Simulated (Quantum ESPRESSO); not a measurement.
# ThSi2 (P6/mmm) in Quantum ESPRESSO: convergence with k mesh

Aim: find how far k mesh must go before the results for ThSi2 settle, at PBE. This setting moves, with any that are tied to it; all else stays.

Everything below comes from runs of Quantum ESPRESSO 7.5. Logs are shortened: lines on timing, memory, paths and dates and some standing lists are left out, and cuts for length are marked.

## Step 1: Starting point

The structure is hexagonal, space group P6/mmm (No. 191). Conventional cell: a = 3.985 Å, b = 3.985 Å, c = 4.220 Å, α = 90.00°, β = 90.00°, γ = 120.00°. Th (site symmetry 6/mmm) has 12 Si at 3.12 Å as nearest neighbours. Around Si (site symmetry -6m2) lie 3 Si at 2.30 Å.

## Step 2: With k mesh 1 × 1 × 1

The input, pw.in:

```
&CONTROL
  calculation = 'scf'
  prefix = 'pwscf'
  outdir = './tmp'
  pseudo_dir = './pseudo'
  tprnfor = .true.
  tstress = .true.
  disk_io = 'nowf'
/
&SYSTEM
  ibrav = 0
  nat = 3
  ntyp = 2
  ecutwfc = 70
  nbnd = 22
  occupations = 'smearing'
  smearing = 'fd'
  degauss = 0.00999582
/
&ELECTRONS
  conv_thr = 6d-10
  electron_maxstep = 120
  mixing_beta = 0.5
/
ATOMIC_SPECIES
Th   232.0377 Th.upf
Si    28.0850 Si.upf
CELL_PARAMETERS angstrom
   3.9850000000    0.0000000000    0.0000000000
  -1.9925000000    3.4511112341    0.0000000000
   0.0000000000    0.0000000000    4.2200000000
ATOMIC_POSITIONS crystal
Th     0.0000000000    0.0000000000    0.0000000000
Si     0.6666666667    0.3333333333    0.5000000000
Si     0.3333333333    0.6666666667    0.5000000000
K_POINTS automatic
1 1 1 0 0 0
```

Potentials or basis: unnamed-code NC SR PBE actinides with PseudoDojo.

On the command line:

```sh
$ OMP_NUM_THREADS=1 mpirun -n 2 pw.x -in pw.in > pw.out
```

pw.out:

```text
[... set-up lines left out ...]
     Self-consistent Calculation

     iteration #  1     ecut=    70.00 Ry     beta= 0.50
     Davidson diagonalization with overlap
     ethr =  1.00E-02,  avg # of iterations =  3.0

     Threshold (ethr) on eigenvalues was too large:
     Diagonalizing with lowered threshold

     Davidson diagonalization with overlap
     ethr =  4.75E-04,  avg # of iterations =  6.0

     total energy              =    -363.45629827 Ry
     estimated scf accuracy    <       0.18078170 Ry

     iteration #  2     ecut=    70.00 Ry     beta= 0.50
     Davidson diagonalization with overlap
     ethr =  6.03E-04,  avg # of iterations =  2.0

     total energy              =    -363.46851411 Ry
     estimated scf accuracy    <       0.01828487 Ry

     iteration #  3     ecut=    70.00 Ry     beta= 0.50
     Davidson diagonalization with overlap
     ethr =  6.09E-05,  avg # of iterations =  6.0

     total energy              =    -363.47647019 Ry
     estimated scf accuracy    <       0.01487888 Ry

     iteration #  4     ecut=    70.00 Ry     beta= 0.50
     Davidson diagonalization with overlap
     ethr =  4.96E-05,  avg # of iterations =  1.0

     total energy              =    -363.46701357 Ry
     estimated scf accuracy    <       0.01306200 Ry

     iteration #  5     ecut=    70.00 Ry     beta= 0.50
     Davidson diagonalization with overlap
     ethr =  4.35E-05,  avg # of iterations =  8.0

     total energy              =    -363.47823984 Ry
     estimated scf accuracy    <       0.09057105 Ry

     iteration #  6     ecut=    70.00 Ry     beta= 0.50
     Davidson diagonalization with overlap
     ethr =  4.35E-05,  avg # of iterations =  5.0

     total energy              =    -363.46788125 Ry
     estimated scf accuracy    <       0.03132329 Ry

     iteration #  7     ecut=    70.00 Ry     beta= 0.50
     Davidson diagonalization with overlap
     ethr =  4.35E-05,  avg # of iterations =  5.0

     total energy              =    -363.47391443 Ry
     estimated scf accuracy    <       0.00041776 Ry

     iteration #  8     ecut=    70.00 Ry     beta= 0.50
     Davidson diagonalization with overlap
     ethr =  1.39E-06,  avg # of iterations =  7.0

     total energy              =    -363.47419517 Ry
     estimated scf accuracy    <       0.00000543 Ry

     iteration #  9     ecut=    70.00 Ry     beta= 0.50
     Davidson diagonalization with overlap
     ethr =  1.81E-08,  avg # of iterations = 12.0

     total energy              =    -363.47415983 Ry
     estimated scf accuracy    <       0.00012743 Ry

     iteration # 10     ecut=    70.00 Ry     beta= 0.50
     Davidson diagonalization with overlap
     ethr =  1.81E-08,  avg # of iterations =  8.0

     total energy              =    -363.47419010 Ry
     estimated scf accuracy    <       0.00000616 Ry

     iteration # 11     ecut=    70.00 Ry     beta= 0.50
     Davidson diagonalization with overlap
     ethr =  1.81E-08,  avg # of iterations =  6.0

     total energy              =    -363.47419116 Ry
     estimated scf accuracy    <       0.00000019 Ry

     iteration # 12     ecut=    70.00 Ry     beta= 0.50
     Davidson diagonalization with overlap
     ethr =  6.43E-10,  avg # of iterations =  9.0

     total energy              =    -363.47419109 Ry
     estimated scf accuracy    <       0.00000170 Ry

     iteration # 13     ecut=    70.00 Ry     beta= 0.50
     Davidson diagonalization with overlap
     ethr =  6.43E-10,  avg # of iterations =  6.0

     total energy              =    -363.47419119 Ry
     estimated scf accuracy    <       0.00000012 Ry

     iteration # 14     ecut=    70.00 Ry     beta= 0.50
     Davidson diagonalization with overlap
     ethr =  3.98E-10,  avg # of iterations =  6.0

     total energy              =    -363.47419123 Ry
     estimated scf accuracy    <       0.00000002 Ry

     iteration # 15     ecut=    70.00 Ry     beta= 0.50
     Davidson diagonalization with overlap
     ethr =  5.63E-11,  avg # of iterations =  2.0

     total energy              =    -363.47419123 Ry
     estimated scf accuracy    <          6.7E-09 Ry

     iteration # 16     ecut=    70.00 Ry     beta= 0.50
     Davidson diagonalization with overlap
     ethr =  2.23E-11,  avg # of iterations =  6.0

     End of self-consistent calculation

          k = 0.0000 0.0000 0.0000 (  3867 PWs)   bands (ev):

   -67.6864 -67.6864 -67.6698 -67.6698 -67.3808 -23.4378  -1.7247  -1.0176
    -1.0176   3.3723  12.2544  12.2544  13.6787  13.7567  14.6330  15.7475
    15.7475  17.5518  17.5518  18.6207  18.6207  19.1252

     the Fermi energy is    15.1425 ev

!    total energy              =    -363.47419123 Ry
     estimated scf accuracy    <          3.9E-10 Ry
     smearing contrib. (-TS)   =      -0.00472802 Ry
     internal energy E=F+TS    =    -363.46946321 Ry

     The total energy is F=E-TS. E is the sum of the following terms:
     one-electron contribution =    -168.20929832 Ry
     hartree contribution      =      84.68162709 Ry
     xc contribution           =     -42.62976411 Ry
     ewald contribution        =    -237.31202787 Ry

     convergence has been achieved in  16 iterations

     Forces acting on atoms (cartesian axes, Ry/au):

     atom    1 type  1   force =     0.00000000    0.00000000    0.00000000
     atom    2 type  2   force =     0.00000000    0.00000000    0.00000000
     atom    3 type  2   force =    -0.00000000   -0.00000000    0.00000000

     Total force =     0.000000     Total SCF correction =     0.000000

     Computing stress (Cartesian axis) and pressure

          total   stress  (Ry/bohr**3)                   (kbar)     P=      272.43
   0.00395528   0.00000000   0.00000000          581.84        0.00        0.00
   0.00000000   0.00395528  -0.00000000            0.00      581.84       -0.00
   0.00000000   0.00000000  -0.00235473            0.00        0.00     -346.39

=------------------------------------------------------------------------------=
   JOB DONE.
=------------------------------------------------------------------------------=
```

It took 2.8 s on 2 MPI ranks of Arm Neoverse V2, shared host; peak memory 0.12 GiB.

Results:

- Free energy: -4945.3183 eV
- Pressure: 27.2 GPa
- Band gap on the k mesh: 1.11 eV, direct

## Step 3: With k mesh 2 × 2 × 2

Edit pw.in of step 2 so:

```diff
@@ -36,2 +36,2 @@
 K_POINTS automatic
-1 1 1 0 0 0
+2 2 2 0 0 0
```

Potentials or basis: unnamed-code NC SR PBE actinides with PseudoDojo.

On the command line:

```sh
$ OMP_NUM_THREADS=1 mpirun -n 2 pw.x -in pw.in > pw.out
```

Wall time 5.2 s (2 MPI ranks of Arm Neoverse V2, shared host); peak memory 0.14 GiB.

Results:

```
Free energy : -4952.3454 eV
Pressure    : 8.1 GPa
```

## Step 4: With k mesh 4 × 4 × 3

Edit pw.in of step 3 so:

```diff
@@ -36,2 +36,2 @@
 K_POINTS automatic
-2 2 2 0 0 0
+4 4 3 0 0 0
```

On the command line:

```sh
$ OMP_NUM_THREADS=1 mpirun -n 2 pw.x -nk 2 -in pw.in > pw.out
```

Wall time 8.5 s (2 MPI ranks of Arm Neoverse V2, shared host); peak memory 0.16 GiB.

What came out:

| Property | Result |
| --- | --- |
| Free energy | -4952.4321 eV |
| Pressure | 7.7 GPa |
| Band gap on the k mesh | none (metal or under the smearing width) |

## Step 5: With k mesh 5 × 5 × 4

Edit pw.in of step 4 so:

```diff
@@ -36,2 +36,2 @@
 K_POINTS automatic
-4 4 3 0 0 0
+5 5 4 0 0 0
```

On the command line:

```sh
$ OMP_NUM_THREADS=1 mpirun -n 2 pw.x -nk 2 -in pw.in > pw.out
```

Run time: 15 s. Hardware: 2 MPI ranks of Arm Neoverse V2, shared host; peak memory 0.16 GiB.

What came out:

```
Free energy            : -4952.3735 eV
Pressure               : 6.7 GPa
Band gap on the k mesh : none (metal or under the smearing width)
```

## Step 6: With k mesh 6 × 6 × 4

Edit pw.in of step 5 so:

```diff
@@ -36,2 +36,2 @@
 K_POINTS automatic
-5 5 4 0 0 0
+6 6 4 0 0 0
```

Potentials or basis: unnamed-code NC SR PBE actinides with PseudoDojo.

On the command line:

```sh
$ OMP_NUM_THREADS=1 mpirun -n 2 pw.x -nk 2 -in pw.in > pw.out
```

Run time: 19 s. Hardware: 2 MPI ranks of Arm Neoverse V2, shared host; peak memory 0.18 GiB.

It converged, with:

```
Free energy            : -4952.3404 eV
Pressure               : 6.9 GPa
Band gap on the k mesh : none (metal or under the smearing width)
```

## Step 7: With k mesh 7 × 7 × 5

Edit pw.in of step 6 so:

```diff
@@ -36,2 +36,2 @@
 K_POINTS automatic
-6 6 4 0 0 0
+7 7 5 0 0 0
```

On the command line:

```sh
$ OMP_NUM_THREADS=1 mpirun -n 2 pw.x -nk 2 -in pw.in > pw.out
```

Run time: 21 s. Hardware: 2 MPI ranks of Arm Neoverse V2, shared host; peak memory 0.18 GiB.

It converged, with:

| Item | Value |
| --- | --- |
| Free energy | -4952.3334 eV |
| Pressure | 7.3 GPa |
| Band gap on the k mesh | none (metal or under the smearing width) |

## Step 8: With k mesh 8 × 8 × 6

Edit pw.in of step 7 so:

```diff
@@ -36,2 +36,2 @@
 K_POINTS automatic
-7 7 5 0 0 0
+8 8 6 0 0 0
```

On the command line:

```sh
$ OMP_NUM_THREADS=1 mpirun -n 2 pw.x -nk 2 -in pw.in > pw.out
```

It took 35 s on 2 MPI ranks of Arm Neoverse V2, shared host; peak memory 0.2 GiB.

The run converged. Its results:

| Quantity | Value |
| --- | --- |
| Free energy | -4952.3543 eV |
| Pressure | 7.1 GPa |
| Band gap on the k mesh | none (metal or under the smearing width) |

## Step 9: With k mesh 10 × 10 × 7

Edit pw.in of step 8 so:

```diff
@@ -36,2 +36,2 @@
 K_POINTS automatic
-8 8 6 0 0 0
+10 10 7 0 0 0
```

Potentials or basis: unnamed-code NC SR PBE actinides with PseudoDojo.

On the command line:

```sh
$ OMP_NUM_THREADS=1 mpirun -n 2 pw.x -nk 2 -in pw.in > pw.out
```

Run time: 51 s. Hardware: 2 MPI ranks of Arm Neoverse V2, shared host; peak memory 0.22 GiB.

It converged, with:

```
Free energy            : -4952.3477 eV
Pressure               : 7.2 GPa
Band gap on the k mesh : none (metal or under the smearing width)
```

## Step 10: With k mesh 11 × 11 × 8

Edit pw.in of step 9 so:

```diff
@@ -36,2 +36,2 @@
 K_POINTS automatic
-10 10 7 0 0 0
+11 11 8 0 0 0
```

On the command line:

```sh
$ OMP_NUM_THREADS=1 mpirun -n 2 pw.x -nk 2 -in pw.in > pw.out
```

It took 67 s on 2 MPI ranks of Arm Neoverse V2, shared host; peak memory 0.24 GiB.

It converged, with:

```yaml
Free_energy: -4952.3486 eV
Pressure: 7.1 GPa
Band_gap_on_the_k_mesh: none (metal or under the smearing width)
```

## Step 11: Result

```tsv
k mesh	energy less the tightest run, at zero smearing (meV/atom)	pressure (GPa)	gap on the mesh (eV)	SCF cycles	CPU time (s)
1 × 1 × 1	2338.14	27.24	1.115	16	5.4
2 × 2 × 2	6.94	8.11	-	11	10
4 × 4 × 3	-31.79	7.70	0.000	10	17
5 × 5 × 4	-9.06	6.74	0.000	10	29
6 × 6 × 4	3.69	6.87	0.000	10	38
7 × 7 × 5	7.58	7.32	0.000	10	43
8 × 8 × 6	-2.76	7.08	0.000	10	71
10 × 10 × 7	0.21	7.18	0.000	10	100
11 × 11 × 8	0.00	7.13	0.000	10	130
```

Against the tightest run, the energy stays within 1 meV/atom from 10 × 10 × 7 on; the pressure stays within 0.1 GPa from 8 × 8 × 6 on; the gap on the mesh stays within 0.01 eV from 4 × 4 × 3 on. Meshes of other sizes hit other points, so gaps and Fermi surfaces needn't settle smoothly. The tightest run that finished is the yardstick and may itself not be fully converged.

Caveats: spin-orbit coupling is left out, which moves the levels of the heavy elements.
